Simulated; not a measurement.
Ta2Se: band structure with PBEsol

Ta2Se:

```xyz
6
Lattice="3.3750 0.0000 0.0000 0.0000 3.3750 0.0000 0.0000 0.0000 9.8320" Properties=species:S:1:pos:R:3 pbc="T T T"
Ta    0.0000    1.6875    9.0690
Ta    1.6875    0.0000    0.7630
Ta    0.0000    1.6875    2.4059
Ta    1.6875    0.0000    7.4261
Se    0.0000    1.6875    6.2286
Se    1.6875    0.0000    3.6034
```

* Program: an electronic-structure code
* Task: band structure
* Functional: PBEsol
* Potentials or basis: built-in PAW
* Cutoff: 420 eV (not typed: the program's choice for these potentials)
* k mesh: 8 × 8 × 3
* Occupations: fermi-dirac, width 0.05 eV
* Spin: no spin polarisation
* Path: [["G", "X", "M", "G", "Z", "R", "A", "Z"], ["X", "R"], ["M", "A"]]
* Points for each segment of the path: 14

The pressure is -2.9 GPa, the largest force is 0.170 eV/Å and the band gap on the k mesh is none (metal or under the smearing width).

Forces in eV/Å, atoms in the order of the input:
```
Ta   0.000  0.000  0.134
Ta   0.000  0.000 -0.134
Ta   0.000  0.000 -0.170
Ta   0.000  0.000  0.170
Se   0.000  0.000  0.118
Se   0.000  0.000 -0.118
```

Stress tensor (GPa, compression positive):
```
-3.01  0.00  0.00
 0.00 -3.01  0.00
 0.00  0.00 -2.60
```

Levels at the corners of the path, in eV from the Fermi level:
```tsv
point	band 39	band 40	band 41	band 42	band 43	band 44	band 45	band 46
Γ	-1.25	-0.15	0.16	0.16	0.38	0.38	0.66	1.23
X	-1.40	-1.40	-1.21	-1.21	0.55	0.55	1.24	1.24
M	-1.92	-1.92	-0.40	-0.40	1.28	1.28	2.74	2.74
Γ	-1.25	-0.15	0.16	0.16	0.38	0.38	0.66	1.23
Z	-1.21	-0.15	0.16	0.16	0.36	0.36	0.66	0.87
R	-1.44	-1.44	-1.03	-1.03	0.75	0.75	1.48	1.48
A	-1.91	-1.91	-0.37	-0.37	0.72	0.72	2.81	2.81
Z	-1.21	-0.15	0.16	0.16	0.36	0.36	0.66	0.87
X	-1.40	-1.40	-1.21	-1.21	0.55	0.55	1.24	1.24
R	-1.44	-1.44	-1.03	-1.03	0.75	0.75	1.48	1.48
M	-1.92	-1.92	-0.40	-0.40	1.28	1.28	2.74	2.74
A	-1.91	-1.91	-0.37	-0.37	0.72	0.72	2.81	2.81
```

Run time: 44 s on 2 threads of Intel(R) Xeon(R) Processor @ 2.50GHz (Skylake/Cascade Lake) (shared host), peak memory 0.65 GiB.

Caveat: spin-orbit coupling is left out, which moves the levels of the heavy elements; the PAW data sets come from PBE, with cores solved anew for the run's functional, which leaves a small shift of forces and pressure.
